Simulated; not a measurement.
# Clamped-ion strain scan in SnSb

Theory: DFT PBE, scalar-relativistic, plane waves, PAW. The runs took a 420 eV cutoff, a Γ-centred 12×12×12 mesh and Gaussian smearing (0.15 eV). No spin polarisation. Energies are free energies at this smearing, counted from the undisturbed cell; pressure is positive in compression.

The undisturbed cell (as given, not relaxed at this level; it stands at -0.2 GPa, and it needn't be the usual structure):

```
Sn Sb
1.0
     0.00000    3.45923    3.45923
     3.45923    0.00000    3.45923
     3.45923    3.45923    0.00000
Sn Sb
1 1
Cartesian
  0.0000 0.0000 0.0000
  5.1888 5.1888 5.1888
```

The cell is strained by ε times the Voigt pattern (0, 0, 1, 0, 0, 0) (xx, yy, zz, yz, xz, xy; engineering shear) with fractional coordinates fixed. The cell is metallic on the mesh throughout.

```tsv
ε	ΔE (meV/atom)	stress summed along the pattern (GPa, tension positive)	pressure (GPa)
-0.0600	6.6	-1.01	1.6
-0.0300	1.0	-0.43	0.7
0.0000	0.0	0.19	-0.2
0.0150	1.4	0.56	-0.6
0.0450	9.1	1.46	-1.4
```

Time and hardware: 5 of the runs behind this (PBE single point; inputs of 2 atoms) took 5.2 to 16 s of wall time each (median 11 s), on one thread (processor not recorded). The program was a development build.
